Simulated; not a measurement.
# MnPt (P4/mmm): notebook

The runs below take MnPt through single point, with PBE.

Everything below comes from runs of the program. Logs are shortened: lines on timing, memory, paths and dates and some standing lists are left out, and cuts for length are marked.

## (1) The structure

It takes space group P4/mmm (No. 123, tetragonal). Conventional cell: a = 2.830 Å, b = 2.830 Å, c = 3.660 Å, α = 90.00°, β = 90.00°, γ = 90.00°. Pt (site symmetry 4/mmm) has 8 Mn at 2.71 Å and 4 Pt at 2.83 Å as nearest neighbours. Around Mn (site symmetry 4/mmm) lie 8 Pt at 2.71 Å and 4 Mn at 2.83 Å.

## (2) Single point, PBE, collinear spin, ferromagnetic start

input.yaml reads:

```yaml
crystal:
  lattice:
    - [2.83, 0.0, 0.0]
    - [0.0, 2.83, 0.0]
    - [0.0, 0.0, 3.66]
  atoms:
    - { symbol: Pt, position: [0.5, 0.5, 0.5] }
    - { symbol: Mn, position: [0.0, 0.0, 0.0], spin: 4.0 }
hamiltonian:
  xc: pbe
  pseudopotentials: { kind: paw }
magnetization:
  spin_polarized: true
kpoints:
  mp_grid: { grid: [9, 9, 7] }
scf:
  occupations: { method: gaussian, width: 0.016 }
output:
  forces: true
  stress: true
  eigenvalues: true
  write_density: true
  write_potential: true
  elf: true
  volumetric_format: npy
```

Potentials or basis: built-in PAW.

Command:

```sh
$ dft run input.yaml --threads 2 --pin off --max-ram 5632MiB --backend cpu --events-out ev --progress --plain --runs-dir out
```

What it wrote:

```text
Warning: RAYON_NUM_THREADS=2 ignored (pool sized by the plan → 2); use --threads N
Engine: dft, x86_64-unknown-linux-gnu
Pseudopotentials: kind: paw
Pseudopotential: Pt, paw, valence charge 18, recommended cutoff 420 eV (normal), Pt.paw
Pseudopotential: Mn, paw, valence charge 15, recommended cutoff 420 eV (normal), Mn.paw
Functional definition: PBE
  parameter kappa = 0.804
  parameter beta = 0.06672455060314922
  exchange = pbe_x(kappa = kappa, mu = beta*pi^2/3)
  correlation = pbe_c(beta = beta)
Crystal: 2 atoms, lattice volume = 29.313 Å³
Basis set: ecut = 420 eV, 545 PW (Γ), exchange–correlation on 40×40×50 points (8 copies of the dense FFT grid, shifted against one another)
Bands: 23, of which v1, the nominal top of the filled ones, is band 17 counted from 1 (16 counted from 0)
Symmetry: 16 space group operations
Space group: P4/mmm (ITA 123), of the structure as read, at distance tolerance 3.1e-5 Å
Magnetic group: BNS 123.339 (UNI 999), of the structure as read, at distance tolerance 3.1e-5 Å
k-points: 60 of 567
Non-local potential: Pt, projectors of the file, l = 0: 3, l = 1: 2, l = 2: 2, l = 3: 1
Non-local potential: Mn, projectors of the file, l = 0: 3, l = 1: 2, l = 2: 3, l = 3: 1
PAW form: soft (Blöchl's): semilocal exchange-correlation on the pseudo side does not see the compensation charge
PAW one-centre angular grid: Pt, 590 points (default); XC on 64 Gauss nodes
PAW one-centre angular grid: Mn, 590 points (default); XC on 64 Gauss nodes
Initial density: superposition of atomic densities (chi_scale 0.1, normalization cell)
Starting moments: Σ|m| = 4 μB on 1 of 2 sites
Initial wavefunctions: pseudopotential atomic-orbital guess
Functional: x = pbe(κ = 0.804, μ = 0.2195149727645171), c = pbe(β = 0.06672455060314922)
SCF iter   1: F=—  HF=-16422.648886 eV  |F-HF|=—  |Δ(HF+E_count)|=         —  Δρ=6.47e-2 (↑4.38e-2 ↓6.47e-2)  dr2=4.26e0  dr2_m=9.48e-2  M=3.722 μB ∫|m|=3.774 μB  β_m=0.30  ethr=3.10e-3  ⟨swp⟩=4.8  Hψ=10313  notcnv=0
Mixer restart at iter 1: flushing history
preconditioner: auto → none  [metal: Δε(μ)=0.010 eV  Ē_g=8.887 eV  σ=0.016 eV  W_gap=0.32  n_scr=6 (ndim 8)  ℏωp=28.3 eV  f_vac=0.000  D(μ)=3.52/eV (n_scr^D=48)  sad-step TF]
SCF iter   2: F=—  HF=-16422.389007 eV  |F-HF|=—  |Δ(HF+E_count)|=   2.60e-1  Δρ=3.89e-2 (↑1.96e-2 ↓3.89e-2)  dr2=1.23e0  dr2_m=4.02e-2  M=3.966 μB ∫|m|=4.019 μB  β_m=0.45  ethr=3.10e-3  ⟨swp⟩=2.0  Hψ=4317  notcnv=0  defer=195
SCF iter   3: F=—  HF=-16422.426137 eV  |F-HF|=—  |Δ(HF+E_count)|=   3.71e-2  Δρ=1.33e-2 (↑1.33e-2 ↓1.12e-2)  dr2=2.32e-2  dr2_m=3.14e-2  M=4.170 μB ∫|m|=4.243 μB  β_m=0.63  ethr=3.10e-3  ⟨swp⟩=2.0  Hψ=4264  notcnv=0  defer=195
SCF iter   4: F=—  HF=-16422.451077 eV  |F-HF|=—  |Δ(HF+E_count)|=         —  Δρ=1.10e-2 (↑1.10e-2 ↓6.09e-3)  dr2=2.44e-2  dr2_m=1.48e-2  M=4.211 μB ∫|m|=4.298 μB  β_m=0.63  ethr=7.03e-5  ⟨swp⟩=2.2  Hψ=6062  notcnv=0  defer=178
Mixer restart at iter 4: flushing history
SCF iter   5: F=—  HF=-16422.467373 eV  |F-HF|=—  |Δ(HF+E_count)|=   1.63e-2  Δρ=1.08e-2 (↑1.08e-2 ↓3.43e-3)  dr2=5.72e-2  dr2_m=4.07e-3  M=4.136 μB ∫|m|=4.232 μB  β_m=0.47  ethr=7.03e-5  ⟨swp⟩=3.0  Hψ=5778  notcnv=0  defer=177
SCF iter   6: F=—  HF=-16422.454073 eV  |F-HF|=—  |Δ(HF+E_count)|=   1.33e-2  Δρ=2.62e-3 (↑2.62e-3 ↓2.01e-3)  dr2=1.33e-3  dr2_m=1.11e-3  M=4.180 μB ∫|m|=4.275 μB  β_m=0.54  ethr=7.03e-5  ⟨swp⟩=3.0  Hψ=5438  notcnv=0  defer=176
SCF iter   7: F=—  HF=-16422.455345 eV  |F-HF|=—  |Δ(HF+E_count)|=   1.27e-3  Δρ=6.55e-4 (↑5.42e-4 ↓6.55e-4)  dr2=8.55e-5  dr2_m=6.88e-5  M=4.167 μB ∫|m|=4.268 μB  β_m=0.77  ethr=4.03e-6  ⟨swp⟩=2.2  Hψ=4366  notcnv=0  defer=176
SCF iter   8: F=—  HF=-16422.455606 eV  |F-HF|=—  |Δ(HF+E_count)|=   2.61e-4  Δρ=8.29e-4 (↑8.29e-4 ↓4.65e-4)  dr2=6.35e-5  dr2_m=1.02e-4  M=4.151 μB ∫|m|=4.256 μB  β_m=0.77  ethr=2.59e-7  ⟨swp⟩=2.0  Hψ=5096  notcnv=0  defer=176
SCF iter   9: F=—  HF=-16422.455591 eV  |F-HF|=—  |Δ(HF+E_count)|=   1.46e-5  Δρ=2.36e-4 (↑2.36e-4 ↓2.13e-4)  dr2=4.85e-5  dr2_m=4.19e-6  M=4.150 μB ∫|m|=4.256 μB  β_m=0.61  ethr=1.92e-7  ⟨swp⟩=2.0  Hψ=4736  notcnv=0  defer=176
SCF iter  10: F=—  HF=-16422.455579 eV  |F-HF|=—  |Δ(HF+E_count)|=   1.27e-5  Δρ=6.09e-5 (↑4.10e-5 ↓6.09e-5)  dr2=1.82e-6  dr2_m=3.04e-7  M=4.149 μB ∫|m|=4.256 μB  β_m=0.66  ethr=1.47e-7  ⟨swp⟩=2.1  Hψ=3806  notcnv=0  defer=176
SCF iter  11: F=—  HF=-16422.455579 eV  |F-HF|=—  |Δ(HF+E_count)|=   2.78e-8  Δρ=1.97e-5 (↑1.97e-5 ↓1.18e-5)  dr2=2.16e-8  dr2_m=6.31e-8  M=4.150 μB ∫|m|=4.256 μB  β_m=0.77  ethr=5.52e-9  ⟨swp⟩=2.0  Hψ=4014  notcnv=0  defer=176
SCF iter  12: F=-16422.455579 eV  HF=-16422.455579 eV  |F-HF|=9.53e-9  |Δ(HF+E_count)|=  3.93e-10  Δρ=4.62e-6 (↑2.02e-6 ↓4.62e-6)  dr2=1.12e-8  dr2_m=1.51e-9  M=4.150 μB ∫|m|=4.256 μB  ethr=6.54e-11  ⟨swp⟩=8.3  Hψ=16496  notcnv=0
SCF 1 converged in 12 iterations: F = -16422.455579 eV  dr2 = 1.12e-8
SCF converged after 12 iterations
Magnetization: 4.1498 μB (18.5749 up, 14.4251 down)
Absolute magnetization: 4.2569 μB (∫|ρ↑−ρ↓|, with the PAW one-centre terms)
Spin contamination: 0.1043 ħ² per cell (⟨S²⟩ above its minimum at these occupations)
Per-site moments (μB) at R_I (Å): [(0.3635028111450775, 1.1185787683205417), (3.7204899073127047, 1.1185787683205417)]
Free energy (F): -16422.455579 eV
Harris-Foulkes:  -16422.455579 eV  (|F-HF|=9.53e-9)
Internal energy: -16422.455266 eV  (E = F + TS)
E sigma→0 (E₀):  -16422.455422 eV
Entropy (-TS):   -0.000313 eV (-0.156 meV/atom)
Fermi energy:    19.422795 eV
--- Per-component energies (eV) ---
  E_band       = -370.104635
  E_kinetic    = 939.581320
  E_local      = -3342.948582  (includes V_loc(G=0)·N_el)
  E_nonlocal   = 446.616294
  E_hartree    = 1313.265601
  E_xc         = -375.016936
  E_vxc        = -447.706183  (∫ρ·V_xc dr)
  E_paw        = -10757.407403  (= ΣΔE_a)
  E_vpaw       = -592.179579  (= ΣTr[D̂ρ^β])
  E_aug_tail   = 0.000181  (compensation charges beyond the density's cutoff)
  E_ewald      = -4646.545741
  E_smearing   = -0.000313  (= −TS)
  E_closure    = 0.000000  (closes the sum)
  Σ components = -16422.455579   (vs F -16422.455579, Δ=0.00e0)
--- Forces (eV/Å), atoms counted from 1 ---
  atom   1  Pt     0.00000000    -0.00000000     0.00000000
  atom   2  Mn    -0.00000000     0.00000000     0.00000000
  max |Σ_I F_I| component: 3.10e-29 eV/Å
--- Stress (GPa, compression-positive) ---
        5.682136       0.000000       0.000000
        0.000000       5.682136       0.000000
        0.000000       0.000000       1.590849
  P = ⅓ Tr σ = 4.3184 GPa (43.184 kbar)
--- Band table (eV; the first three rows and the last of 120) ---
  k-point 0 ↑: bands = ["-79.0648", "-61.5895", "-33.3069", "-33.2274", "-33.2274", "-30.2995", "-30.2995", "-30.2746", "10.1299", "13.3877", "13.5594", "16.1533", "16.1533", "16.7965", "17.4388", "18.0841", "18.9911", "19.3340", "19.3340", "22.3418", "29.6941", "29.8775", "29.8775"]
  k-point 1 ↑: bands = ["-79.0648", "-61.5895", "-33.3068", "-33.2269", "-33.2269", "-30.3001", "-30.3001", "-30.2779", "10.3996", "13.5014", "13.6549", "16.2481", "16.2481", "16.6516", "17.5058", "17.9758", "18.9109", "19.0689", "19.0689", "21.1213", "30.4486", "30.4486", "31.2213"]
  k-point 2 ↑: bands = ["-79.0648", "-61.5895", "-33.3064", "-33.2257", "-33.2257", "-30.3014", "-30.3014", "-30.2851", "11.1420", "13.7584", "13.9079", "16.2891", "16.5307", "16.5307", "17.6845", "17.6935", "18.4391", "18.4391", "18.6939", "19.0043", "31.9675", "31.9675", "33.9632"]
  k-point 59 ↓: bands = ["-78.8121", "-57.4984", "-33.1124", "-33.1119", "-32.9876", "-26.3932", "-26.3929", "-26.3050", "14.1506", "14.9759", "15.0461", "17.2253", "18.4229", "18.5288", "18.7274", "20.0736", "21.5768", "22.3976", "25.3521", "27.0008", "27.0122", "28.1742", "28.8994"]
```

Run time: 7.1 s. Hardware: 2 threads of Intel Xeon Platinum 8259CL at 2.50GHz (Skylake/Cascade Lake), shared host; peak memory 0.43 GiB.

What came out:

```yaml
Free_energy: -16422.4556 eV
Pressure: 4.3 GPa
Band_gap_on_the_k_mesh: none (metal or under the smearing width)
Net_moment: 4.15 μB per cell
Absolute_moment: 4.26 μB per cell
Site_moments: Pt +0.36; Mn +3.72 μB
```

Stress tensor (GPa, compression positive):
```
5.68 0.00 0.00
0.00 5.68 0.00
0.00 0.00 1.59
```

Levels at points of the mesh, in eV from the Fermi level:
Spin up:
```tsv
k point	band 15	band 16	band 17	band 18	band 19	band 20	band 21	band 22	band 23
(0.00, 0.00, 0.00)	-1.98	-1.34	-0.43	-0.09	-0.09	2.92	10.27	10.45	10.45
```
Spin down:
```
           k point  band 11  band 12  band 13  band 14  band 15  band 16  band 17  band 18
(0.00, 0.00, 0.00)    -5.30    -2.31    -2.31    -1.05     0.50     1.70     2.53     2.64
```

## (3) Single point, PBE, collinear spin, ferromagnetic start

input.yaml: that of step 2 with these lines changed.

```diff
@@ -16,3 +16,3 @@
 scf:
-  occupations: { method: gaussian, width: 0.016 }
+  occupations: { method: gaussian, width: 0.017 }
 output:
@@ -21,5 +21 @@
   eigenvalues: true
-  write_density: true
-  write_potential: true
-  elf: true
-  volumetric_format: npy
```

Potentials or basis: built-in PAW.

Command:

```sh
$ dft run input.yaml --threads 2 --pin off --max-ram 5632MiB --backend cpu --events-out ev --progress --plain --runs-dir out
```

Wall time 5.4 s (2 threads of Intel Xeon Platinum 8259CL at 2.50GHz (Skylake/Cascade Lake), shared host); peak memory 0.42 GiB.

Results (log left out):

```
Free energy            : -16422.4556 eV
Pressure               : 4.3 GPa
Band gap on the k mesh : none (metal or under the smearing width)
Net moment             : 4.15 μB per cell
Absolute moment        : 4.26 μB per cell
Site moments           : Pt +0.36; Mn +3.72 μB
```

Stress tensor (GPa, compression positive):
```
5.72 0.00 0.00
0.00 5.72 0.00
0.00 0.00 1.58
```

Levels at points of the mesh, in eV from the Fermi level:
Spin up:
```tsv
k point	band 17	band 18	band 19	band 20	band 21	band 22
(0.00, 0.00, 0.00)	-0.43	-0.09	-0.09	2.92	10.27	10.45
```
Spin down:
| k point | band 12 | band 13 | band 14 | band 15 | band 16 | band 17 |
| --- | --- | --- | --- | --- | --- | --- |
| (0.00, 0.00, 0.00) | -2.31 | -2.31 | -1.05 | 0.50 | 1.70 | 2.53 |

Spin-orbit coupling is left out, which matters for the levels of Pt.

## (4) Single point, PBE, collinear spin, ferromagnetic start

input.yaml: that of step 3 with these lines changed.

```diff
@@ -16,3 +16,3 @@
 scf:
-  occupations: { method: gaussian, width: 0.017 }
+  occupations: { method: gaussian, width: 0.018 }
 output:
```

Potentials or basis: built-in PAW.

Command:

```sh
$ dft run input.yaml --threads 2 --pin off --max-ram 5632MiB --backend cpu --events-out ev --progress --plain --runs-dir out
```

What it wrote:

```text
Warning: RAYON_NUM_THREADS=2 ignored (pool sized by the plan → 2); use --threads N
[... 9 set-up lines as earlier in the session ...]
Crystal: 2 atoms, lattice volume = 29.313 Å³
[... 53 lines left out ...]
  E_aug_tail   = 0.000181  (compensation charges beyond the density's cutoff)
  E_ewald      = -4646.545741
  E_smearing   = -0.000390  (= −TS)
  E_closure    = 0.000000  (closes the sum)
  Σ components = -16422.455620   (vs F -16422.455620, Δ=0.00e0)
--- Forces (eV/Å), atoms counted from 1 ---
  atom   1  Pt     0.00000000     0.00000000     0.00000000
  atom   2  Mn    -0.00000000     0.00000000     0.00000000
  max |Σ_I F_I| component: 6.11e-30 eV/Å
--- Stress (GPa, compression-positive) ---
        5.758479       0.000000       0.000000
        0.000000       5.758479       0.000000
        0.000000       0.000000       1.569218
  P = ⅓ Tr σ = 4.3621 GPa (43.621 kbar)
--- Band table (eV; the first three rows and the last of 120) ---
  k-point 0 ↑: bands = ["-79.0640", "-61.5904", "-33.3065", "-33.2265", "-33.2265", "-30.3002", "-30.3002", "-30.2761", "10.1295", "13.3874", "13.5596", "16.1528", "16.1528", "16.7960", "17.4387", "18.0835", "18.9914", "19.3335", "19.3335", "22.3412", "29.6937", "29.8770", "29.8770"]
  k-point 1 ↑: bands = ["-79.0640", "-61.5904", "-33.3064", "-33.2260", "-33.2260", "-30.3008", "-30.3008", "-30.2793", "10.3992", "13.5011", "13.6551", "16.2476", "16.2476", "16.6511", "17.5057", "17.9752", "18.9113", "19.0683", "19.0683", "21.1207", "30.4480", "30.4480", "31.2209"]
  k-point 2 ↑: bands = ["-79.0639", "-61.5904", "-33.3060", "-33.2249", "-33.2249", "-30.3021", "-30.3021", "-30.2866", "11.1418", "13.7579", "13.9082", "16.2885", "16.5304", "16.5304", "17.6840", "17.6934", "18.4385", "18.4385", "18.6943", "19.0038", "31.9670", "31.9670", "33.9628"]
  k-point 59 ↓: bands = ["-78.8109", "-57.4967", "-33.1110", "-33.1106", "-32.9867", "-26.3914", "-26.3912", "-26.3034", "14.1516", "14.9766", "15.0469", "17.2260", "18.4242", "18.5301", "18.7282", "20.0751", "21.5778", "22.3994", "25.3533", "27.0020", "27.0130", "28.1752", "28.9002"]
```

It took 5.6 s on 2 threads of Intel Xeon Platinum 8259CL at 2.50GHz (Skylake/Cascade Lake), shared host; peak memory 0.42 GiB.

Results:

* Free energy: -16422.4556 eV
* Pressure: 4.4 GPa
* Band gap on the k mesh: none (metal or under the smearing width)
* Net moment: 4.15 μB per cell
* Absolute moment: 4.26 μB per cell
* Site moments: Pt +0.36; Mn +3.72 μB

Levels at points of the mesh, in eV from the Fermi level:
Spin up:
```csv
k point,band 17,band 18,band 19,band 20,band 21,band 22
"(0.00, 0.00, 0.00)",-0.43,-0.09,-0.09,2.92,10.27,10.45
```
Spin down:
```csv
k point,band 11,band 12,band 13,band 14,band 15,band 16,band 17,band 18
"(0.00, 0.00, 0.00)",-5.30,-2.31,-2.31,-1.05,0.50,1.70,2.53,2.64
```

## (5) Single point, PBE, collinear spin, ferromagnetic start

input.yaml: that of step 4 with these lines changed.

```diff
@@ -16,3 +16,3 @@
 scf:
-  occupations: { method: gaussian, width: 0.018 }
+  occupations: { method: gaussian, width: 0.019 }
 output:
```

Command:

```sh
$ dft run input.yaml --threads 2 --pin off --max-ram 5632MiB --backend cpu --events-out ev --progress --plain --runs-dir out
```

Wall time 5 s (2 threads of Intel Xeon Platinum 8259CL at 2.50GHz (Skylake/Cascade Lake), shared host); peak memory 0.42 GiB.

The run converged. Its results:

```yaml
Free_energy: -16422.4556 eV
Pressure: 4.4 GPa
Band_gap_on_the_k_mesh: none (metal or under the smearing width)
Net_moment: 4.16 μB per cell
Absolute_moment: 4.26 μB per cell
Site_moments: Pt +0.36; Mn +3.72 μB
```

Stress tensor (GPa, compression positive):
```
5.79 0.00 0.00
0.00 5.79 0.00
0.00 0.00 1.56
```

Levels at points of the mesh, in eV from the Fermi level:
Spin up:
| k point | band 17 | band 18 | band 19 | band 20 | band 21 | band 22 |
| --- | --- | --- | --- | --- | --- | --- |
| (0.00, 0.00, 0.00) | -0.43 | -0.09 | -0.09 | 2.92 | 10.27 | 10.45 |
Spin down:
| k point | band 11 | band 12 | band 13 | band 14 | band 15 | band 16 | band 17 | band 18 |
| --- | --- | --- | --- | --- | --- | --- | --- | --- |
| (0.00, 0.00, 0.00) | -5.30 | -2.31 | -2.31 | -1.05 | 0.50 | 1.70 | 2.53 | 2.64 |

Spin-orbit coupling is left out, which matters for the levels of Pt.

## (6) Summary

```tsv
smearing	gap on the mesh (eV)	pressure (GPa)	moment (μB)
gaussian 0.016 eV	none	4.3	4.15
gaussian 0.017 eV	none	4.3	4.15
gaussian 0.018 eV	none	4.4	4.15
gaussian 0.019 eV	none	4.4	4.16
```

Alike in all rows: task single point; level PBE; potentials or basis built-in PAW; spin collinear, ferromagnetic start; cell as given; k mesh 9 × 9 × 7; cutoff (eV) 420.

Every run on the cell as given and a fine mesh finds a metal.

Total energies depend on the potentials used, so only differences within one code and one set of settings carry meaning.
